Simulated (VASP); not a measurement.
# Ti2O (P-3m1) in VASP: a series of runs

One crystal, Ti2O, is run at these levels: PBE; tasks: single point.

Program: VASP 6.6.1. These are calculated values, not measurements. Logs are shortened: lines on timing, memory, paths and dates and some standing lists are left out, and cuts for length are marked.

### Step 1. The structure

Symmetry: P-3m1, No. 164, trigonal system. Conventional cell: a = 2.919 Å, b = 2.919 Å, c = 4.713 Å, α = 90.00°, β = 90.00°, γ = 120.00°. Ti (site symmetry 3m) has 3 O at 2.14 Å as nearest neighbours. Around O (site symmetry -3m) lie 6 Ti at 2.14 Å.

### Step 2. Single point, PBE

INCAR

```
SYSTEM = Ti2O
ADDGRID = .False.
ALGO = Normal
EDIFF = 1E-6
ENCUT = 800
GGA = PE
ISIF = 2
ISMEAR = 0
LASPH = .True.
LCHARG = .False.
LREAL = .False.
LWAVE = .False.
NELM = 100
PREC = Accurate
SIGMA = 0.05
```

KPOINTS

```
k-points
0
Gamma
  8 8 4
  0 0 0
```

POSCAR

```
Ti2O
1.0
    2.9194000000      0.0000000000      0.0000000000
   -1.4597000000      2.5282745638      0.0000000000
    0.0000000000      0.0000000000      4.7130000000
Ti O
2 1
Direct
    0.3333333333      0.6666666667      0.7212600000
    0.6666666667      0.3333333333      0.2787400000
    0.0000000000      0.0000000000      0.0000000000
```

Potentials or basis: VASP PAW PBE potentials, release 64 (Ti_sv, O_h).

Launch:

```console
> cat potpaw_PBE.64/Ti_sv/POTCAR potpaw_PBE.64/O_h/POTCAR > POTCAR
> mpirun -np 1 vasp_std > vasp.out
```

OUTCAR:

```text
SYSTEM = Ti2O
   EDIFF = 1E-6
   ENCUT = 800
   GGA = PE
   ISIF = 2
   ISMEAR = 0
   LASPH = .True.
   LREAL = .False.
   NELM = 100
   PREC = Accurate

 Found     35 irreducible k-points:

 Following reciprocal coordinates:
            Coordinates               Weight
  0.000000  0.000000  0.000000      1.000000
  0.125000  0.000000  0.000000      6.000000
  0.250000  0.000000  0.000000      6.000000
  0.375000  0.000000  0.000000      6.000000
  0.500000  0.000000  0.000000      3.000000
  0.125000  0.125000  0.000000      6.000000
   k-points           NKPTS =     35   k-points in BZ     NKDIM =     35   number of bands    NBANDS=     19
   number of dos      NEDOS =    301   number of ions     NIONS =      3
   total plane-waves  NPLWV =  37632
   dimension x,y,z NGX =    28 NGY =   28 NGZ =   48
   dimension x,y,z NGXF=    56 NGYF=   56 NGZF=   96
   ions per type =               2   1
   NGX,Y,Z   is equivalent  to a cutoff of  15.94, 15.94, 16.93 a.u.
   NGXF,Y,Z  is equivalent  to a cutoff of  31.89, 31.89, 33.86 a.u.
 SYSTEM =  Ti2O
   PREC   = accura    normal or accurate (medium, high low for compatibility)
   ISTART =      0    job   : 0-new  1-cont  2-samecut
   ICHARG =      2    charge: 1-file 2-atom 10-const
   ISPIN  =      1    spin polarized calculation?
   LNONCOLLINEAR =      F non collinear calculations
   LSORBIT =      F    spin-orbit coupling
   LASPH  =      T    aspherical Exc in radial PAW
   ENCUT  =  800.0 eV  58.80 Ry    7.67 a.u.   6.73  6.73 10.87*2*pi/ulx,y,z
   NELM   =    100;   NELMIN=  2; NELMDL= -5     # of ELM steps
   EDIFF  = 0.1E-05   stopping-criterion for ELM
[... 12 lines left out ...]
   EMIN   =  10.00;   EMAX   =-10.00  energy-range for DOS
   EFERMI =   0.00;   METHOD = LEGACY
   ISMEAR =     0;   SIGMA  =   0.05  broadening in eV -4-tet -1-fermi 0-gaus
   EFERMI_NEDOS =   21; number of points for ismear=-14 and -15
   IALGO  =     38    algorithm
[... 12 lines left out ...]
   LRPA    =     F    only Hartree local field effects (RPA)
 non-spin polarized calculation
 Gauss-broadening in eV      SIGMA  =   0.05
  energy-cutoff  :      800.00
  volume of cell :       34.79
 maximum number of plane-waves:      1822
 NGX is ok and might be reduce to    28
   NGX = 13   NGY = 13   NGZ = 21

 number of electron      30.0000002 magnetization

 Free energy of the ion-electron system (eV)
  ---------------------------------------------------
  ext. energy  EPLUGINS =         0.00000000
  ---------------------------------------------------
  free energy    TOTEN  =       -25.92634218 eV

  energy without entropy =      -25.92458949  energy(sigma->0) =      -25.92546584

 E-fermi :  10.7118     XC(G=0): -12.5219

 val. band max:       10.7015391843   @ k =   0.3750   0.1250   0.5000
 cond. band min:      10.7587082712   @ k =   0.0000   0.0000   0.5000
 fundamental gap:      0.0571690869
 Fermi energy:        10.7117699336

 k-point     1 :       0.0000    0.0000    0.0000
  band No.  band energies     occupation
      1     -46.5066      2.00000
      2     -46.3261      2.00000
      3     -23.2324      2.00000
      4     -22.4592      2.00000
      5     -22.4592      2.00000
      6     -22.3467      2.00000
[... 11 lines left out ...]
     18      11.5967      0.00000
     19      11.5967      0.00000

 k-point     2 :       0.1250    0.0000    0.0000
  band No.  band energies     occupation
      1     -46.4886      2.00000
      2     -46.3203      2.00000
      3     -23.1850      2.00000
      4     -22.5602      2.00000
      5     -22.4875      2.00000
      6     -22.4229      2.00000
[... 11 lines left out ...]
     18      11.6737      0.00000
     19      11.9453      0.00000

 k-point     3 :       0.2500    0.0000    0.0000
  band No.  band energies     occupation
      1     -46.4425      2.00000
      2     -46.3082      2.00000
      3     -23.0642      2.00000
      4     -22.7755      2.00000
      5     -22.6136      2.00000
      6     -22.5506      2.00000
[... 11 lines left out ...]
     18      12.3463      0.00000
     19      12.4357      0.00000

 k-point     4 :       0.3750    0.0000    0.0000
  band No.  band energies     occupation
      1     -46.3901      2.00000
      2     -46.3023      2.00000
      3     -22.9894      2.00000
      4     -22.9564      2.00000
      5     -22.7326      2.00000
      6     -22.6095      2.00000
[... 11 lines left out ...]
     18      13.1981      0.00000
     19      13.2081      0.00000

 k-point     5 :       0.5000    0.0000    0.0000
  band No.  band energies     occupation
      1     -46.3632      2.00000
      2     -46.3049      2.00000
      3     -23.0769      2.00000
      4     -22.9602      2.00000
      5     -22.6924      2.00000
      6     -22.6331      2.00000
[... 11 lines left out ...]
     18      13.6300      0.00000
     19      13.7431      0.00000

 k-point     6 :       0.1250    0.1250    0.0000
  band No.  band energies     occupation
      1     -46.4565      2.00000
      2     -46.3113      2.00000
      3     -23.1002      2.00000
      4     -22.6811      2.00000
      5     -22.6292      2.00000
      6     -22.4788      2.00000
[... 11 lines left out ...]
     18      12.1046      0.00000
     19      12.3362      0.00000

 [... further k-points ...]
[... 5 lines left out ...]
  --------------------------------------------------------------------------------------
  -------------------------------------------------------------------------------------
  Total        1.8867136      1.8867136      3.0823982     -0.0000000      0.0000000     -0.0000000
  in kB       86.8963011     86.8963011    141.9659014     -0.0000000      0.0000000     -0.0000000
  external PRESSURE =     105.2528345 kB  Pullay stress =       0.0000000 kB

 VOLUME and BASIS-vectors are now :
 -----------------------------------------------------------------------------
  energy-cutoff  :      800.00
  volume of cell :       34.79
      direct lattice vectors                 reciprocal lattice vectors
     2.919400000  0.000000000  0.000000000     0.342536138  0.197763331  0.000000000
    -1.459700000  2.528274564  0.000000000     0.000000000  0.395526662  0.000000000
     0.000000000  0.000000000  4.713000000     0.000000000  0.000000000  0.212179079

 POSITION                                       TOTAL-FORCE (eV/Angst)
 -----------------------------------------------------------------------------------
     -0.00000      1.68552      3.39930        -0.000000      0.000000      1.077587
      1.45970      0.84276      1.31370         0.000000     -0.000000     -1.077587
      0.00000      0.00000      0.00000         0.000000      0.000000      0.000000
 -----------------------------------------------------------------------------------
    total drift:                                0.000000     -0.000000     -0.000000

  FREE ENERGIE OF THE ION-ELECTRON SYSTEM (eV)
  ---------------------------------------------------
  free  energy   TOTEN  =       -25.9263421826 eV

  energy  without entropy=      -25.9245894903  energy(sigma->0) =      -25.92546584
```

It took 23 s on 1 thread of Intel Xeon Platinum 8559C (Emerald Rapids), shared host; peak memory 0.2 GiB.

These settings aren't checked as converged: the numbers below hold their error.

What came out:

* Free energy: -25.9263 eV
* Largest force: 1.078 eV/Å
* Band gap on the k mesh: none (metal or under the smearing width)

Caveat: the cutoff is under 1.25 times the usual one of these potentials, so pressure, stress and relaxed cells hold a basis-set (Pulay) error; semilocal functionals often make such compounds metallic where correlation or magnetic order opens a gap, which also shifts bond lengths; forces of over 1 eV/Å show positions far from the minimum, so gaps and moduli don't describe the material at rest.

### Step 3. Single point, PBE

INCAR is that of step 2.

KPOINTS is that of step 2.

POSCAR

```
Ti2O
1.0
    2.9194000000      0.0000000000      0.0000000000
   -1.4597000000      2.5282745638      0.0000000000
    0.0000000000      0.0000000000      4.7130000000
Ti O
2 1
Direct
    0.3122740000      0.6520910000      0.7058380000
    0.6844540000      0.3305170000      0.2873400000
   -0.0178690000     -0.0046390000      0.0063140000
```

Potentials or basis: VASP PAW PBE potentials, release 64 (Ti_sv, O_h).

Launch:

```console
> cat potpaw_PBE.64/Ti_sv/POTCAR potpaw_PBE.64/O_h/POTCAR > POTCAR
> mpirun -np 1 vasp_std > vasp.out
```

Run time: 83 s. Hardware: 1 thread of Intel Xeon Platinum 8559C (Emerald Rapids), shared host; peak memory 0.29 GiB.

The run converged, but some of its settings lie outside the range that counts as converged, so its numbers aren't taken as properties of the crystal.

Results:

```
Free energy            : -25.6866 eV
Largest force          : 2.808 eV/Å
Band gap on the k mesh : none (metal or under the smearing width)
```

Caveat: the cutoff is under 1.25 times the usual one of these potentials, so pressure, stress and relaxed cells hold a basis-set (Pulay) error; semilocal functionals often make such compounds metallic where correlation or magnetic order opens a gap, which also shifts bond lengths.

### Step 4. The reference run

An earlier run on the cell as given: functional PBE; potentials or basis VASP PAW PBE potentials, release 64 (Ti_sv, O); cutoff 520 eV; k mesh 10 × 10 × 6; occupations fermi-dirac, width 0.05 eV; no spin polarisation.

- Pressure: 12.1 GPa
- Largest force: 1.061 eV/Å
- Band gap on the k mesh: none (metal or under the smearing width)
